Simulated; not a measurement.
# NbP2 (C2/m): reference runs

How does NbP2 come out in PBE? The cell is run as given and disturbed.

Program: an electronic-structure code. These are calculated values, not measurements. Logs are shortened: lines on timing, memory, paths and dates and some standing lists are left out, and cuts for length are marked.

### Step 1. The crystal as given

Symmetry: C2/m, No. 12, monoclinic system. Conventional cell: a = 8.888 Å, b = 3.304 Å, c = 7.578 Å, α = 90.00°, β = 119.07°, γ = 90.00°. Nb (site symmetry m) is surrounded by 8 P at 2.59 to 2.64 Å. P (site symmetry m) has 1 P at 2.19 Å as nearest neighbours. P (site symmetry m) has 5 Nb at 2.61 to 2.64 Å and 3 P at 2.78 to 2.90 Å as nearest neighbours.

The cell comes from a database or a generator and needn't be the stable form of this composition.

### Step 2. Single point, PBE

input.yaml

```yaml
crystal:
  lattice:
    - [4.4440017392, -1.6518649596, 0.0]
    - [4.4440017392, 1.6518649596, 0.0]
    - [-3.6822424675, 0.0, 6.6228937678]
  atoms:
    - { symbol: Nb, position: [0.15985019, 0.15985019, 0.20116656] }
    - { symbol: Nb, position: [0.84014981, 0.84014981, 0.79883344] }
    - { symbol: P, position: [0.86732328, 0.86732328, 0.47360953] }
    - { symbol: P, position: [0.13267672, 0.13267672, 0.52639047] }
    - { symbol: P, position: [0.40270843, 0.40270843, 0.09848127] }
    - { symbol: P, position: [0.59729157, 0.59729157, 0.90151873] }
hamiltonian:
  xc: pbe
  pseudopotentials: { kind: paw }
kpoints:
  mp_grid: { grid: [9, 9, 4] }
scf:
  occupations: { method: fermi_dirac, width: 0.05 }
output:
  forces: true
  stress: true
  eigenvalues: true
```

Potentials or basis: built-in PAW.

Command:

```
> dft run input.yaml --threads 2 --pin off --max-ram 5120MiB --backend cpu --events-out ev --progress --plain --runs-dir out
```

Output:

```text
Warning: RAYON_NUM_THREADS=2 ignored (pool sized by the plan → 2); use --threads N
Engine: dft, aarch64-unknown-linux-gnu
Pseudopotentials: kind: paw
Pseudopotential: Nb, paw, valence charge 13, recommended cutoff 420 eV (normal), Nb.paw
Pseudopotential: P, paw, valence charge 5, recommended cutoff 420 eV (normal), P.paw
Functional definition: PBE
  parameter kappa = 0.804
  parameter beta = 0.06672455060314922
  exchange = pbe_x(kappa = kappa, mu = beta*pi^2/3)
  correlation = pbe_c(beta = beta)
Crystal: 6 atoms, lattice volume = 97.236 Å³
Basis set: ecut = 420 eV, 1899 PW (Γ), exchange–correlation on 64×64×108 points (8 copies of the dense FFT grid, shifted against one another)
Bands: 29, of which v1, the nominal top of the filled ones, is band 23 counted from 1 (22 counted from 0)
Symmetry: 4 space group operations
Space group: C2/m (ITA 12), of the structure as read, at distance tolerance 4.6e-5 Å
k-points: 95 of 324
Non-local potential: Nb, projectors of the file, l = 0: 3, l = 1: 2, l = 2: 2, l = 3: 1
Non-local potential: P, projectors of the file, l = 0: 2, l = 1: 2, l = 2: 2
PAW form: soft (Blöchl's): semilocal exchange-correlation on the pseudo side does not see the compensation charge
PAW one-centre angular grid: Nb, 590 points (default); XC on 64 Gauss nodes
PAW one-centre angular grid: P, 110 points (default); XC on 64 Gauss nodes
Initial density: superposition of atomic densities (neutral atoms: chi_scale 0, normalization atom), corrected by the library's trained network
Initial wavefunctions: pseudopotential atomic-orbital guess
Functional: x = pbe(κ = 0.804, μ = 0.2195149727645171), c = pbe(β = 0.06672455060314922)
SCF iter   1: F=—  HF=-12131.629819 eV  |F-HF|=—  |Δ(HF+E_count)|=         —  Δρ=5.57e-3  dr2=2.34e-2  ethr=1.77e-3  ⟨swp⟩=6.3  Hψ=13796  notcnv=0  defer=1
preconditioner: auto → Resta (q_TF=auto, 2.408 Å⁻¹)  ε∞=9.4  [insulator: Δε(μ)=0.136 eV  Ē_g=7.120 eV  σ=0.050 eV  W_gap=0.59  n_scr=20 (ndim 8)  ℏωp=20.6 eV  f_vac=0.000  D(μ)=0.31/eV (n_scr^D=0)  ε∞_Penn≈9.4]
SCF iter   2: F=—  HF=-12131.632640 eV  |F-HF|=—  |Δ(HF+E_count)|=   2.82e-3  Δρ=3.11e-3  dr2=6.44e-3  ethr=5.09e-5  ⟨swp⟩=1.2  Hψ=3540  notcnv=0  defer=3
SCF iter   3: F=—  HF=-12131.634367 eV  |F-HF|=—  |Δ(HF+E_count)|=   1.73e-3  Δρ=2.91e-4  dr2=6.47e-5  ethr=1.40e-5  ⟨swp⟩=2.2  Hψ=3720  notcnv=0  defer=3
SCF iter   4: F=—  HF=-12131.634381 eV  |F-HF|=—  |Δ(HF+E_count)|=   1.36e-5  Δρ=6.39e-5  dr2=3.68e-6  ethr=1.41e-7  ⟨swp⟩=2.1  Hψ=4130  notcnv=0  defer=3
SCF iter   5: F=—  HF=-12131.634382 eV  |F-HF|=—  |Δ(HF+E_count)|=   1.35e-6  Δρ=1.58e-5  dr2=2.61e-7  ethr=8.00e-9  ⟨swp⟩=2.1  Hψ=3880  notcnv=0  defer=3
SCF iter   6: F=-12131.634382 eV  HF=-12131.634382 eV  |F-HF|=3.60e-9  |Δ(HF+E_count)|=   1.06e-7  Δρ=3.37e-6  dr2=1.04e-8  ethr=2.17e-10  ⟨swp⟩=7.0  Hψ=11891  notcnv=0
SCF 1 converged in 6 iterations: F = -12131.634382 eV  dr2 = 1.04e-8
SCF converged after 6 iterations
Free energy (F): -12131.634382 eV
Harris-Foulkes:  -12131.634382 eV  (|F-HF|=3.60e-9)
Internal energy: -12131.631261 eV  (E = F + TS)
E sigma→0 (E₀):  -12131.632822 eV
Entropy (-TS):   -0.003121 eV (-0.520 meV/atom)
Fermi energy:    12.712304 eV
--- Per-component energies (eV) ---
  E_band       = -151.142372
  E_kinetic    = 1073.812244
  E_local      = -2143.755666  (includes V_loc(G=0)·N_el)
  E_nonlocal   = 370.977353
  E_hartree    = 732.695028
  E_xc         = -600.483179
  E_vxc        = -673.808530  (∫ρ·V_xc dr)
  E_paw        = -8423.134930  (= ΣΔE_a)
  E_vpaw       = -243.758451  (= ΣTr[D̂ρ^β])
  E_aug_tail   = 0.000027  (compensation charges beyond the density's cutoff)
  E_ewald      = -3141.742139
  E_smearing   = -0.003121  (= −TS)
  E_closure    = -0.000000  (closes the sum)
  Σ components = -12131.634382   (vs F -12131.634382, Δ=0.00e0)
--- Forces (eV/Å), atoms counted from 1 ---
  atom   1  Nb     0.00058709     0.00000000    -0.06262613
  atom   2  Nb    -0.00058709     0.00000000     0.06262613
  atom   3  P     -0.22352735     0.00000000     0.00568699
  atom   4  P      0.22352735     0.00000000    -0.00568699
  atom   5  P     -0.03076364     0.00000000     0.03819905
  atom   6  P      0.03076364     0.00000000    -0.03819905
  max |Σ_I F_I| component: 2.78e-17 eV/Å
--- Stress (GPa, compression-positive) ---
        0.122403       0.000000       0.234866
        0.000000      -1.536133       0.000000
        0.234866       0.000000      -0.747323
  P = ⅓ Tr σ = -0.7204 GPa (-7.204 kbar)
--- Band table (eV; the first three rows and the last of 95) ---
  k-point 0: bands = ["-42.0848", "-42.0508", "-18.3798", "-18.2161", "-18.1777", "-18.0923", "-18.0563", "-18.0105", "-0.7888", "1.1673", "3.2980", "5.1714", "6.5539", "7.6860", "7.7228", "10.2278", "10.5145", "10.7082", "10.7648", "10.8153", "11.6305", "11.8441", "12.4806", "13.3589", "13.9848", "14.2653", "15.4336", "16.3116", "16.5968"]
  k-point 1: bands = ["-42.0845", "-42.0510", "-18.3710", "-18.2205", "-18.1770", "-18.0932", "-18.0554", "-18.0161", "-0.6132", "0.7735", "3.5093", "5.1720", "6.6812", "7.6695", "8.0477", "9.7744", "10.2921", "10.4308", "10.9145", "10.9413", "11.8269", "11.8533", "12.1773", "13.5799", "13.9801", "14.3841", "15.4978", "16.2606", "16.2720"]
  k-point 2: bands = ["-42.0843", "-42.0513", "-18.3614", "-18.2258", "-18.1762", "-18.0940", "-18.0546", "-18.0218", "-0.3025", "0.2888", "3.6627", "5.1664", "7.0008", "7.5372", "8.4357", "9.1135", "10.4434", "10.6089", "10.6884", "10.7829", "11.4351", "12.3561", "12.4977", "12.5481", "14.8382", "15.1248", "15.3471", "15.5967", "15.7240"]
  k-point 94: bands = ["-42.0818", "-42.0487", "-18.3713", "-18.2384", "-18.1731", "-18.1282", "-18.0875", "-18.0093", "0.8202", "1.4303", "2.1269", "2.7881", "7.3338", "7.3884", "9.9474", "10.0135", "10.5860", "10.6842", "11.0624", "11.2860", "11.8637", "12.1111", "12.4988", "12.7765", "14.2330", "14.6815", "14.9562", "15.6731", "15.8289"]
```

Run time: 7 s. Hardware: 2 threads of Arm Neoverse V1, shared host; peak memory 0.49 GiB.

Results:

```yaml
Free_energy: -12131.6344 eV
Pressure: -0.7 GPa
Largest_force: 0.224 eV/Å
Band_gap_on_the_k_mesh: none (metal or under the smearing width)
```

Forces in eV/Å, atoms in the order of the input:
```
Nb   0.001  0.000 -0.063
Nb  -0.001  0.000  0.063
P   -0.224  0.000  0.006
P    0.224  0.000 -0.006
P   -0.031  0.000  0.038
P    0.031  0.000 -0.038
```

### Step 3. Single point, PBE (atoms moved at random, drawn with an rms of 0.05 Å)

input.yaml

```yaml
crystal:
  lattice:
    - [4.4440017392, -1.6518649596, 0.0]
    - [4.4440017392, 1.6518649596, 0.0]
    - [-3.6822424675, 0.0, 6.6228937678]
  atoms:
    - { symbol: Nb, position: [0.151645, 0.165866, 0.199054] }
    - { symbol: Nb, position: [0.854551, 0.823941, 0.799569] }
    - { symbol: P, position: [0.873491, 0.875293, 0.479351] }
    - { symbol: P, position: [0.13889, 0.127037, 0.5279] }
    - { symbol: P, position: [0.402108, 0.405232, 0.096282] }
    - { symbol: P, position: [0.589225, 0.602255, 0.898238] }
hamiltonian:
  xc: pbe
  pseudopotentials: { kind: paw }
kpoints:
  mp_grid: { grid: [9, 9, 4] }
scf:
  occupations: { method: fermi_dirac, width: 0.05 }
output:
  forces: true
  stress: true
  eigenvalues: true
```

Potentials or basis: built-in PAW.

Command:

```
> dft run input.yaml --threads 2 --pin off --max-ram 5120MiB --backend cpu --events-out ev --progress --plain --runs-dir out
```

Output:

```text
Warning: RAYON_NUM_THREADS=2 ignored (pool sized by the plan → 2); use --threads N
[... 9 set-up lines as earlier in the session ...]
Crystal: 6 atoms, lattice volume = 97.236 Å³
Basis set: ecut = 420 eV, 1899 PW (Γ), exchange–correlation on 64×64×108 points (8 copies of the dense FFT grid, shifted against one another)
Bands: 29, of which v1, the nominal top of the filled ones, is band 23 counted from 1 (22 counted from 0)
Symmetry: 1 space group operations
Space group: P1 (ITA 1), of the structure as read, at distance tolerance 4.6e-5 Å
k-points: 163 of 324 (time reversal used)
[... 8 set-up lines as earlier in the session ...]
SCF iter   1: F=—  HF=-12131.557162 eV  |F-HF|=—  |Δ(HF+E_count)|=         —  Δρ=5.52e-3  dr2=2.08e-2  ethr=1.77e-3  ⟨swp⟩=6.4  Hψ=23755  notcnv=0
preconditioner: auto → Kerker (q_TF=auto, 2.408 Å⁻¹)  [metal: Δε(μ)=0.097 eV  Ē_g=7.112 eV  σ=0.050 eV  W_gap=0.45  n_scr=20 (ndim 8)  ℏωp=20.6 eV  f_vac=0.000  D(μ)=0.34/eV (n_scr^D=0)]
SCF iter   2: F=—  HF=-12131.560505 eV  |F-HF|=—  |Δ(HF+E_count)|=   3.34e-3  Δρ=3.19e-3  dr2=7.87e-3  ethr=4.52e-5  ⟨swp⟩=1.2  Hψ=6084  notcnv=0  defer=8
SCF iter   3: F=—  HF=-12131.562044 eV  |F-HF|=—  |Δ(HF+E_count)|=   1.54e-3  Δρ=2.86e-4  dr2=2.00e-4  ethr=1.71e-5  ⟨swp⟩=2.2  Hψ=6339  notcnv=0  defer=8
SCF iter   4: F=—  HF=-12131.562031 eV  |F-HF|=—  |Δ(HF+E_count)|=   1.36e-5  Δρ=1.09e-4  dr2=2.40e-5  ethr=4.34e-7  ⟨swp⟩=2.4  Hψ=6716  notcnv=0  defer=8
SCF iter   5: F=—  HF=-12131.562030 eV  |F-HF|=—  |Δ(HF+E_count)|=   1.07e-6  Δρ=2.55e-5  dr2=8.13e-7  ethr=5.22e-8  ⟨swp⟩=2.1  Hψ=6136  notcnv=0  defer=9
SCF iter   6: F=-12131.562030 eV  HF=-12131.562030 eV  |F-HF|=1.13e-8  |Δ(HF+E_count)|=   6.62e-8  Δρ=6.91e-6  dr2=6.66e-8  ethr=2.17e-10  ⟨swp⟩=7.6  Hψ=20703  notcnv=0
SCF 1 converged in 6 iterations: F = -12131.562030 eV  dr2 = 6.66e-8
SCF converged after 6 iterations
Free energy (F): -12131.562030 eV
Harris-Foulkes:  -12131.562030 eV  (|F-HF|=1.13e-8)
Internal energy: -12131.558827 eV  (E = F + TS)
E sigma→0 (E₀):  -12131.560428 eV
Entropy (-TS):   -0.003203 eV (-0.534 meV/atom)
Fermi energy:    12.747552 eV
--- Per-component energies (eV) ---
  E_band       = -151.486020
  E_kinetic    = 1074.018693
  E_local      = -2144.375962  (includes V_loc(G=0)·N_el)
  E_nonlocal   = 371.112778
  E_hartree    = 732.697884
  E_xc         = -600.543380
  E_vxc        = -673.875342  (∫ρ·V_xc dr)
  E_paw        = -8423.155347  (= ΣΔE_a)
  E_vpaw       = -243.762153  (= ΣTr[D̂ρ^β])
  E_aug_tail   = 0.000027  (compensation charges beyond the density's cutoff)
  E_ewald      = -3141.313520
  E_smearing   = -0.003203  (= −TS)
  E_closure    = -0.000000  (closes the sum)
  Σ components = -12131.562030   (vs F -12131.562030, Δ=0.00e0)
--- Forces (eV/Å), atoms counted from 1 ---
  atom   1  Nb     0.36164192    -0.31008653     0.41922927
  atom   2  Nb     0.23847728     0.79384043    -0.15251186
  atom   3  P     -0.93174011    -0.01055599    -0.53862999
  atom   4  P      0.68308047    -0.05541538    -0.09735396
  atom   5  P     -0.29342054    -0.15262477     0.22160055
  atom   6  P     -0.05802897    -0.26515786     0.14765719
  max |Σ_I F_I| component: 1.00e-5 eV/Å
--- Stress (GPa, compression-positive) ---
        1.430059      -0.314405       0.273042
       -0.314405      -1.441566      -0.328842
        0.273043      -0.328842      -1.170158
  P = ⅓ Tr σ = -0.3939 GPa (-3.939 kbar)
--- Band table (eV; the first three rows and the last of 163) ---
  k-point 0: bands = ["-42.1200", "-42.0456", "-18.3989", "-18.2419", "-18.1845", "-18.1132", "-18.0528", "-18.0173", "-0.8391", "1.1335", "3.2666", "5.2379", "6.5353", "7.6687", "7.7029", "10.2052", "10.4704", "10.6874", "10.7905", "10.8418", "11.5985", "12.0149", "12.5306", "13.2705", "13.9718", "14.2169", "15.5096", "16.3111", "16.5392"]
  k-point 1: bands = ["-42.1199", "-42.0457", "-18.3910", "-18.2450", "-18.1845", "-18.1137", "-18.0523", "-18.0226", "-0.6715", "0.7502", "3.4856", "5.2356", "6.6350", "7.6474", "8.0281", "9.7538", "10.3238", "10.4355", "10.8929", "10.9644", "11.8455", "11.9165", "12.2262", "13.5518", "13.9264", "14.3928", "15.5344", "16.1672", "16.2310"]
  k-point 2: bands = ["-42.1198", "-42.0458", "-18.3824", "-18.2488", "-18.1844", "-18.1142", "-18.0518", "-18.0280", "-0.3913", "0.2981", "3.6478", "5.2260", "6.9160", "7.5144", "8.3958", "9.1469", "10.4644", "10.6519", "10.7128", "10.7855", "11.4633", "12.3346", "12.4844", "12.6178", "14.8070", "15.1907", "15.2776", "15.4917", "15.7009"]
  k-point 162: bands = ["-42.1005", "-42.0266", "-18.3882", "-18.3412", "-18.3134", "-18.2242", "-18.1552", "-17.9928", "1.1605", "2.1844", "3.2108", "3.9744", "6.9571", "7.3961", "7.9082", "8.7404", "9.0801", "9.5810", "10.3677", "10.7199", "11.0939", "11.3767", "11.7277", "13.5109", "14.4624", "14.8221", "15.2735", "15.7704", "16.3880"]
```

Run time: 19 s. Hardware: 2 threads of Arm Neoverse V1, shared host; peak memory 0.59 GiB.

What came out:

```
Free energy            : -12131.5620 eV
Pressure               : -0.4 GPa
Largest force          : 1.076 eV/Å
Band gap on the k mesh : none (metal or under the smearing width)
```

Forces on the atoms (eV/Å):
```
Nb   0.362 -0.310  0.419
Nb   0.238  0.794 -0.153
P   -0.932 -0.011 -0.539
P    0.683 -0.055 -0.097
P   -0.293 -0.153  0.222
P   -0.058 -0.265  0.148
```
